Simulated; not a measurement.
Crystal: Ti.

```
Ti
1.0
    -1.64100    1.64100    1.64100
     1.64100   -1.64100    1.64100
     1.64100    1.64100   -1.64100
Ti
1
Cartesian
  0.0000 0.0000 0.0000
```

This isn't the form of Ti at room conditions, which is hcp.

Base run:

| Property | Result |
| --- | --- |
| Program | unnamed code |
| Functional | r2SCAN |
| Potentials or basis | all-electron LAPW, scalar-relativistic |
| Cutoff | 227 eV |
| Density cutoff | 910 eV |
| Basis error allowed | 0.001 eV/atom |
| k mesh | 11 × 11 × 11 |
| Occupations | fermi-dirac, width 0.05 eV |
| Spin | no spin polarisation |

Its results: pressure -2.8 GPa.

**Question.** The run is repeated on the same cell with these changes: functional from r2SCAN to PBEsol. What comes out?

**Answer.** Pressure -6.8 GPa.

Not every run made on this cell is shown here.

Wall-clock times: PBEsol band structure, 2.1 s; r2SCAN band structure, 2.6 s. They ran on one thread of Intel Xeon 6975P-C (Granite Rapids). This isn't a like-for-like benchmark. The hosts were shared with other jobs. The program was a development build.
